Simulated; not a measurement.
## All-electron card of LaGeAu

```yaml
crystal:
  lattice:
    - [4.46200, 0.00000, 0.00000]
    - [-2.23100, 3.86421, 0.00000]
    - [0.00000, 0.00000, 8.16050]
  atoms:
    - { symbol: La, position: [0.00000, 0.00000, 0.00960] }
    - { symbol: La, position: [0.00000, 0.00000, 0.50960] }
    - { symbol: Ge, position: [0.33333, 0.66667, 0.77730] }
    - { symbol: Ge, position: [0.66667, 0.33333, 0.27730] }
    - { symbol: Au, position: [0.33333, 0.66667, 0.25000] }
    - { symbol: Au, position: [0.66667, 0.33333, 0.75000] }
```

Atom numbers follow the list: La1, La2, Ge3, Ge4, Au5, Au6.

The cell is COD entry 1510164, as deposited and not checked against the literature; nothing was relaxed.

Spin–orbit coupling is left out, though it moves levels of the heavy atoms by tenths of an eV or more.

All numbers are computed: DFT, PBE, all-electron LAPW, scalar-relativistic; DFT, PBE, PAW with the program's default frozen-core files, scalar-relativistic.

For LAPW: a Γ-centred 9×9×5 k mesh, Fermi–Dirac smearing of 0.05 eV, basis error target 1 meV/atom, no spin polarisation. PAW takes a cutoff of 420 eV at this cell. The runs share mesh, smearing and spin set-up. Values come from LAPW unless marked.

* Largest force: 0.00203 Ha/bohr on Ge4
* Pressure at this cell: 3.02 GPa
* Löwdin charges (with 0.30 e of the cell spilling out of the atomic basis, so their sizes and signs hang on that basis): La1 0.24, Ge3 -0.73, Au5 0.63 e
* Band gap: none at this level of theory (metallic, semimetallic, or a small gap that the functional closes)
* Volume per atom: 23.45 Å³

Problem. Density of states at the Fermi level (0.2 eV bin): what does the calculation give?

Solution. 1.02 states/eV per cell.

Problem. Predict this quantity. Bader charges (from the PAW run).

Solution. La1 +1.54, Ge3 -0.50, Au5 -1.04 e.

Problem. Stress xx, yy, zz (compression positive): what does the calculation give?

Solution. 3.51, 3.51, 2.04 GPa.

Of two timed runs behind this (inputs of 6 atoms), the shorter took 43 s of wall time and the longer 2.9 min, on 2 threads (processor not recorded). The program was a development build.
